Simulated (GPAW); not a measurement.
# SnS (Pnma) in GPAW: single point with LDA

Aim: the single point of SnS with LDA.

All numbers are computed with GPAW 26.7.0; they aren't measurements. Logs are shortened: lines on timing, memory, paths and dates and some standing lists are left out, and cuts for length are marked. The log counts tension as positive stress, the text compression.

## Step 1: The undisturbed crystal

It takes space group Pnma (No. 62, orthorhombic). The conventional cell has a = 11.200 Å, b = 3.987 Å, c = 4.334 Å, α = 90.00°, β = 90.00°, γ = 90.00°. Sn (site symmetry m) has 3 S at 2.63 to 2.67 Å as nearest neighbours. S (site symmetry m) is surrounded by 3 Sn at 2.63 to 2.67 Å.

## Step 2: Single point, LDA (volume scaled by 0.96)

Input file run.py:

```python
from ase.dft.bandgap import bandgap
from ase.io import read, write
from ase.units import GPa
from gpaw import GPAW, PW

atoms = read('SnS.xyz')

calc = GPAW(mode=PW(450),
            xc='LDA',
            kpts={'size': (2, 4, 3), 'gamma': True},
            occupations={'name': 'fermi-dirac', 'width': 0.05},
            nbands=62,
            maxiter=120,
            txt='gpaw.txt')
atoms.calc = calc
energy = atoms.get_potential_energy()
forces = atoms.get_forces()
stress = atoms.get_stress()
calc.write('gs.gpw')
write('result.traj', atoms)
print(f'Energy: {energy:.6f} eV')
print('Forces (eV/A):')
print(forces.round(4))
print('Stress (GPa):', (stress / GPa).round(3))
print('Fermi level:', round(calc.get_fermi_level(), 4), 'eV')
print(f'Gap: {bandgap(calc)[0]:.4f} eV, direct: {bandgap(calc, direct=True)[0]:.4f} eV')
```

Input file SnS.xyz:

```xyz
8
Lattice="11.0486300930 0.0000000000 0.0000000000 0.0000000000 3.9331150161 0.0000000000 0.0000000000 0.0000000000 4.2754252521" Properties=species:S:1:pos:R:3 pbc="T T T"
Sn     9.7294236599      2.9498362621      3.7632293069
Sn     6.8435214796      0.9832787540      1.6255166808
Sn     4.2051086134      2.9498362621      2.6499085713
Sn     1.3192064331      0.9832787540      0.5121959452
S      1.6484556099      2.9498362621      2.2262139288
S      3.8758594366      0.9832787540      0.0885013027
S      7.1727706564      2.9498362621      4.1869239494
S      9.4001744831      0.9832787540      2.0492113233
```

Potentials or basis: the program's PAW data sets (release 1.2.1) made for this functional, pw.

The run is started by

```console
OMP_NUM_THREADS=1 python run.py
```

gpaw.txt:

```text
__  _  _
 | _ |_)|_||  |
 |__||  | ||/\| - 26.7.0

Input parameters:
  mode=PW(ecut=450.00000000000006),
  kpts=MonkhorstPack(size=(2, 4, 3), gamma=True),
  maxiter=120,
  nbands=62,
  occupations=Occupations(name='fermi-dirac', width=0.05),
  xc=XC(name='LDA')

Diagonalizing LCAO Hamiltonian
Converting LCAO to pw mode
   .--------------------------.
  /|                S     Sn  |
 * |         Sn               |
 | |   S                      |
 | |                    S     |
 | .--------------Sn----------.
 |/  Sn    S                 /
 *--------------------------*

Atoms  # Å, Bohr magnetons
|   | symbol |        x |        y |        z |    initial magnetic moments |
|---|--------|----------|----------|----------|-----------------------------|
| 0 |     Sn | 9.729424 | 2.949836 | 3.763229 | ( 0.0000,  0.0000,  0.0000) |
| 1 |     Sn | 6.843521 | 0.983279 | 1.625517 | ( 0.0000,  0.0000,  0.0000) |
| 2 |     Sn | 4.205109 | 2.949836 | 2.649909 | ( 0.0000,  0.0000,  0.0000) |
| 3 |     Sn | 1.319206 | 0.983279 | 0.512196 | ( 0.0000,  0.0000,  0.0000) |
| 4 |      S | 1.648456 | 2.949836 | 2.226214 | ( 0.0000,  0.0000,  0.0000) |
| 5 |      S | 3.875859 | 0.983279 | 0.088501 | ( 0.0000,  0.0000,  0.0000) |
| 6 |      S | 7.172771 | 2.949836 | 4.186924 | ( 0.0000,  0.0000,  0.0000) |
| 7 |      S | 9.400174 | 0.983279 | 2.049211 | ( 0.0000,  0.0000,  0.0000) |

Unit cell  # Å
| periodic |         x |        y |        z |   lengths |    angles |
|----------|-----------|----------|----------|-----------|-----------|
|      yes | 11.048630 | 0.000000 | 0.000000 | 11.048630 | 90.000000 |
|      yes |  0.000000 | 3.933115 | 0.000000 |  3.933115 | 90.000000 |
|      yes |  0.000000 | 0.000000 | 4.275425 |  4.275425 | 90.000000 |

Number of symmetries: 2
Symmetry operations  # r_c * U_cc + t_c -> r_c
|   | kind |            matrix            |
|---|------|------------------------------|
| 0 |  E   |  1, 0, 0,  0, 1, 0,  0, 0, 1 |
| 1 |  i   | -1, 0, 0,  0,-1, 0,  0, 0,-1 |

BZ-sampling:
  Number of BZ points: 24
  Number of IBZ points: 14

  Monkhorst-Pack size: [2, 4, 3]
  Monkhorst-Pack shift: [0.25, 0.125, 0.0]

K-points  # in reciprocal-cell coordinates
|     |                                coordinates |     weight |
|-----|--------------------------------------------|------------|
|   0 | (  0.00000000,   0.00000000,   0.00000000) | 0.04166667 |
|   1 | (  0.00000000,   0.00000000,   0.33333333) | 0.08333333 |
|   2 | (  0.00000000,   0.25000000,  -0.33333333) | 0.08333333 |
|   3 | (  0.00000000,   0.25000000,   0.00000000) | 0.08333333 |
|   4 | (  0.00000000,   0.25000000,   0.33333333) | 0.08333333 |
|   5 | (  0.00000000,   0.50000000,   0.00000000) | 0.04166667 |
|   6 | (  0.00000000,   0.50000000,   0.33333333) | 0.08333333 |
|   7 | (  0.50000000,   0.00000000,   0.00000000) | 0.04166667 |
|   8 | (  0.50000000,   0.00000000,   0.33333333) | 0.08333333 |
|   9 | (  0.50000000,   0.25000000,  -0.33333333) | 0.08333333 |
| ... |                                            |            |
|  13 | (  0.50000000,   0.50000000,   0.33333333) | 0.08333333 |

Plane wave coefficients: 4082
Cutoff: 450.00000000000006 eV

Spin-components: 1 (collinear spins)
Bands:           62
Projectors:      44
Spin-degeneracy: 2
Datatype:        complex128

Parallelization:
  kpt:    1
  domain: 1
  band:   1

Density:
  Valence electrons: 80.0
  Components: 1
  Grid points: [56 20 21]
  Charge: 0.0  # |e|

Potential:
  Grid points: [56 20 21]

species:
  Sn:
    name:    Tin
    Z:       50.0
    valence: 14
    core:    36
    charge:  0.0  # [|e|]
    compensation charges:
      type: gauss
      rc: 0.38  # [Å]
      lmax: 2
    cutoffs:
      filter: 2.23  # [Å]
      core: 2.35  # [Å]
    projectors
    | kind |    occ | energy [eV] | rcut [Å] |
    |------|--------|-------------|----------|
    |   5s |  2.000 |     -10.799 |    1.201 |
    |   5p |  2.000 |      -3.869 |    1.270 |
    |   4d | 10.000 |     -25.910 |    1.185 |
    |    s |        |      16.413 |    1.201 |
    |    p |        |      23.342 |    1.270 |
    |    d |        |       1.302 |    1.185 |

    Using partial waves for Sn as LCAO basis

  S:
    name:    Sulfur
    Z:       16.0
    valence: 6
    core:    10
    charge:  0.0  # [|e|]
    compensation charges:
      type: gauss
      rc: 0.24  # [Å]
      lmax: 2
    cutoffs:
      filter: 1.77  # [Å]
      core: 1.66  # [Å]
    projectors
    | kind |    occ | energy [eV] | rcut [Å] |
    |------|--------|-------------|----------|
    |   3s |  2.000 |     -17.278 |    0.974 |
    |   3p |  4.000 |      -7.106 |    0.979 |
    |    s |        |       9.933 |    0.974 |
    |    p |        |      20.105 |    0.979 |
    |    d |        |       0.000 |    0.900 |

    Using partial waves for S as LCAO basis

Reference energy: -714760.683018  # eV

eigensolver:
  PPCG
  Converge bands: occupied
  niter=2

density mixing:
  MSR1-Mixer
  Pratt-step length: 0.05
  Maximum mixing coefficient: 0.75
  Old densities: 10
  SVD Regularization: 0.005
  Good broyden scale: 1.0
  Trust region scale: 1.0
  Backstep threshold: 4.0
  History deletion threshold: 6.0
  Fourier metric: weight=20.0, sigma=0.015

occupation numbers:
  Fermi-Dirac:
    width: 0.0500  # eV

poisson solver:
  ecut: 3600.0000000000005  # eV

xc functional:
  name: None

convergence criteria:
- Maximum [total energy] change in last 3 cyles: 0.0005 eV / valence electron
- Maximum integral of absolute [dens]ity change: 0.0001 electrons / valence electron
- Maximum integral of absolute [eigenst]ate change: 4e-08 eV^2 / valence electron
maximum number of iterations: 120

SCF iterations
|iter     | |      energy | eigst |  dens |
|---------|-|-------------|-------|-------|
|iter:   1| |  -42.232537 | +0.15 |       |
|iter:   2| |  -42.089754 | -1.40 | -1.26 |
|iter:   3| |  -41.355131 | -1.70 | -1.31 |
|iter:   4| |  -41.263602 | -2.28 | -1.74 |
|iter:   5| |  -41.254853 | -3.36 | -2.13 |
|iter:   6| |  -41.256330c| -4.12 | -2.56 |
|iter:   7| |  -41.254286c| -4.65 | -2.83 |
|iter:   8| |  -41.254231c| -5.70 | -3.25 |
|iter:   9| |  -41.254233c| -6.86 | -3.93 |
|iter:  10| |  -41.254233c| -7.76c| -4.52c|

Converged in 10 steps
Energy contributions relative to reference atoms: (reference = -714760.683018)

Energy contributions:
  Kinetic:          50.228660
  Coulomb:         -49.358176
  Zero:              0.144627
  External:          0.000000
  Xc:              -42.269333
  Entropy:          -0.000023
  Spinorbit:         0.000000
  ----------------------------
  Free energy:     -41.254245
  Extrapolated:    -41.254233

dipole moment: (0.000030, 0.000011, 0.000012)  # |e|*Ang

Fermi level: 6.512
Eigenvalues  # (at kpt = [0.000, 0.000, 0.000])
| band index |      eig [eV] | occ [0-2] |
|------------|---------------|-----------|
|          0 |       -15.040 |     2.000 |
|        ... |               |           |
|         32 |         2.819 |     2.000 |
|         33 |         2.847 |     2.000 |
|         34 |         3.610 |     2.000 |
|         35 |         3.921 |     2.000 |
|         36 |         4.163 |     2.000 |
|         37 |         4.938 |     2.000 |
[... 8 lines left out ...]
|         46 |        10.196 |     0.000 |
|         47 |        11.175 |     0.000 |
|        ... |               |           |
|         61 |        15.327 |     0.000 |

Gap: 0.860 eV
Transition (v -> c):
  (s=0, k=1, n=39, [0.00, 0.00, 0.33]) -> (s=0, k=0, n=40, [0.00, 0.00, 0.00])
Direct/indirect transitions are different
Direct gap: 1.184 eV
Transition at: (s=0, k=1, n=39, [0.00, 0.00, 0.33])

Forces  # eV/Ang
|        x |        y |        z |
|----------|----------|----------|
|  0.18492 | -0.00000 |  0.06521 |  # Sn   0
| -0.18488 |  0.00001 |  0.06448 |  # Sn   1
|  0.18488 | -0.00001 | -0.06448 |  # Sn   2
| -0.18492 |  0.00000 | -0.06521 |  # Sn   3
| -0.24851 |  0.00002 |  0.05614 |  # S    4
|  0.24795 |  0.00001 |  0.05609 |  # S    5
| -0.24795 | -0.00001 | -0.05609 |  # S    6
|  0.24851 | -0.00002 | -0.05614 |  # S    7

Stress tensor  # eV/Ang^3
|         x |         y |        z |
|-----------|-----------|----------|
|  0.003001 | -0.000000 | 0.000001 |
| -0.000000 |  0.009474 | 0.000000 |
|  0.000001 |  0.000000 | 0.012408 |

# Writing to gs.gpw (mode='')
```

Run time: 73 s. Hardware: 1 thread of Arm Neoverse V1, shared host; peak memory 0.25 GiB.

Results:

- Free energy: -41.2542 eV
- Pressure: -1.3 GPa
- Largest force: 0.255 eV/Å
- Band gap on the k mesh: 0.86 eV, indirect (least direct gap 1.18 eV)

Forces in eV/Å, atoms in the order of the input:
```
Sn   0.185  0.000  0.065
Sn  -0.185  0.000  0.064
Sn   0.185  0.000 -0.064
Sn  -0.185  0.000 -0.065
S   -0.249  0.000  0.056
S    0.248  0.000  0.056
S   -0.248  0.000 -0.056
S    0.249  0.000 -0.056
```

Stress tensor (GPa, compression positive):
```
-0.48  0.00  0.00
 0.00 -1.52  0.00
 0.00  0.00 -1.99
```

Caveat: the k mesh is coarse (spacing up to 0.49 Å⁻¹), so the values aren't converged; the cutoff is short for stress and forces, so pressures can be off by a GPa or more; spin-orbit coupling is left out, which moves the levels of the heavy elements; an odd mesh through Γ misses points on the zone boundary, where band edges often lie.
